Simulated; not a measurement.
## What DFT gives for KSO₂F

```
CELL_PARAMETERS angstrom
7.06127 0.00000 0.00000
0.00000 5.74375 0.00000
-1.43874 0.00000 4.50002
ATOMIC_POSITIONS crystal
O 0.68910 0.03630 0.33230
O 0.31090 0.53630 0.66770
O 0.31090 0.96370 0.66770
O 0.68910 0.46370 0.33230
K 0.28940 0.25000 0.15170
K 0.71060 0.75000 0.84830
F 0.88140 0.25000 0.78180
F 0.11860 0.75000 0.21820
S 0.82780 0.25000 0.42450
S 0.17220 0.75000 0.57550
```

Method: PBE, no spin polarisation; PAW, plane waves to 420 eV, 4×5×6 Γ-centred mesh, fermi-dirac occupations (width 0.1 eV), atoms fixed.

Q: What is the character of the valence top and the conduction bottom?

A: Within 0.7 eV of the edges, the states project mainly on O p (76 %) below the gap and on S p (52 %) and O p (21 %) above it.

Q: What does the stress say?

A: The pressure is -0.9 GPa (compression positive), so with the atoms held at these fractions the cell would first shrink; the forces are large, so a full relaxation may end otherwise. The principal stresses -4.4, -4.3, 5.9 GPa differ, so its shape would change too.

Q: Where is the largest force?

A: The largest is on S10 (and as large on other atoms): 4.95 eV/Å, components (2.47, 0.00, 4.29). It makes 60° with the line to a nearest neighbour, O2 at 1.55 Å.

Q: Which element gives electrons and which takes them?

A: Bader charges in e: K +0.89, S +2.33, O -1.25, F -0.72. In the mean S gives up most and O takes most.

Q: Is there a gap, and of what kind?

A: The gap is 4.55 eV, indirect (the least direct gap found is 4.56 eV). A semilocal functional usually gives too small a gap.

Origin: a database entry at a rescaled volume. Caveats: forces this large suggest misplaced atoms in the database entry; atoms or cell far from equilibrium.

Time and hardware: the run behind this (10 atoms in its input) took 64 s (wall time) on one thread (processor not recorded). Command: `dft run input.yaml --threads 1 --pin off --max-ram 2560MiB --backend cpu --events-out ev --progress --plain --runs-dir out`. The program was a development build.
